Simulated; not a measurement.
# Ta2Ni under changes of volume

One of the cells (15.687 Å³/atom); the others are scaled copies at fixed shape and fractional positions:

```
Ta Ni
1.0
    -3.10800    3.10800    2.43600
     3.10800   -3.10800    2.43600
     3.10800    3.10800   -2.43600
Ta Ni
4 2
Direct
  0.34200 0.15800 0.50000
  0.84200 0.34200 0.18400
  0.65800 0.84200 0.50000
  0.15800 0.65800 0.81600
  0.25000 0.25000 0.00000
  0.75000 0.75000 0.00000
```

| Quantity | Value |
| --- | --- |
| Program | unnamed code |
| Functional | PBE |
| Potentials or basis | built-in PAW |
| Cutoff | 420 eV (not typed: the program's choice for these potentials) |
| k mesh | 7 × 7 × 7 |
| Occupations | fermi-dirac, width 0.05 eV |
| Spin | collinear spin, ferromagnetic start |
| Starting moments | [0.0, 0.0, 0.0, 0.0, 1.0, 1.0] μB |

```csv
volume (Å³/atom),energy over the lowest point (meV/atom),pressure (GPa),largest force (eV/Å)
14.746,?,?,?
15.060,21.12,10.4,0.110
15.374,5.79,5.3,0.127
15.687,0.00,0.7,0.140
16.001,2.82,-3.5,0.150
16.315,13.40,-7.2,0.158
16.629,31.00,-10.6,0.164
```

Problem. What does the run at 14.746 Å³/atom give?

Solution. Energy over the lowest point 47.01 meV/atom; pressure 16.1 GPa; largest force 0.090 eV/Å.

Worked out: A Birch-Murnaghan fit of order 3 (a polynomial in V^(-2/3)) to the other rows has its minimum at 15.74 Å³/atom with B0 = V·E''(V) = 217 GPa and B' = 4.2 at fixed shape and positions, which overstates the stiffness. It gives 47.06 meV/atom at 14.746 Å³/atom, against the run's 47.01, and -dE/dV = 16.1 GPa, against 16.1.

Energies are extrapolated to zero smearing.

Caveats: the starting moments weren't kept.

Time and hardware: 7 timed runs behind this (PBE single point; inputs of 6 atoms) needed 15 to 20 s of wall time each (median 16 s), on 2 threads of Arm Neoverse V2. Launch command: `dft run input.yaml --threads 2 --pin off --max-ram 5120MiB --backend cpu --events-out ev --progress --plain --runs-dir out`. The hosts were shared with other jobs. The program was a development build.
